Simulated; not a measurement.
Crystal: AgPt.

```
Pt Ag
1.0
     2.78305    0.00000    0.00000
    -1.39152    2.41019    0.00000
     0.00000    0.00000    4.79511
Pt Ag
1 1
Direct
  0.66667 0.33333 0.00000
  0.00000 0.00000 0.50000
```

The cell comes from a database or a generator and needn't be the stable form of this composition.

| Property | Result |
| --- | --- |
| Program | unnamed code |
| Task | relaxation of cell and atoms |
| Functional | PBEsol0 |
| Potentials or basis | built-in PAW |
| Cutoff | 420 eV (not typed: the program's choice for these potentials) |
| k mesh | 6 × 6 × 3 |
| Occupations | fermi-dirac, width 0.05 eV |
| Spin | no spin polarisation |

At the start: volume 16.08 Å³/atom.

Q: How do energy, volume and symmetry change on relaxing?

A: It ends after 5 steps and the volume is 15.50 Å³/atom (-3.6 %); space group P-6m2 (No. 187, to 0.05 Å).

Step by step:
| step | energy change (eV) | largest force (eV/Å) | volume (Å³) |
| --- | --- | --- | --- |
| 1 | 0.0000 | 0.0000 | 32.16 |
| 2 | -0.0293 | 0.0000 | 31.13 |
| 3 | -0.0299 | 0.0000 | 30.98 |
| 4 | -0.0299 | 0.0000 | 31.00 |
| 5 | -0.0292 | 0.0000 | 31.00 |

Final structure:
```cif
data_structure
_symmetry_space_group_name_H-M 'P 1'
_symmetry_Int_Tables_number 1
_cell_length_a 2.7668
_cell_length_b 2.7668
_cell_length_c 4.6761
_cell_angle_alpha 90.000
_cell_angle_beta 90.000
_cell_angle_gamma 120.000
_cell_volume 31.00
loop_
_atom_site_label
_atom_site_type_symbol
_atom_site_fract_x
_atom_site_fract_y
_atom_site_fract_z
_atom_site_occupancy
Pt1 Pt 0.66667 0.33333 0.00000 1
Ag1 Ag 0.00000 0.00000 0.50000 1
```

Caveat: the k mesh is coarse (spacing up to 0.44 Å⁻¹), so the values aren't converged, least of all with exact exchange; the plane-wave basis is chosen anew once the cell has moved, so the energies of steps on either side of that aren't comparable; the PAW data sets come from PBE, with cores solved anew for the run's functional, which leaves a small shift of forces and pressure.

Cost: the PBEsol0 cell relaxation behind this (2 atoms in its input) took 32 s on one NVIDIA H100 GPU, with 2 threads of AMD EPYC 7R13 (Zen 3). The host was shared, so the time is rough. The program was a development build.
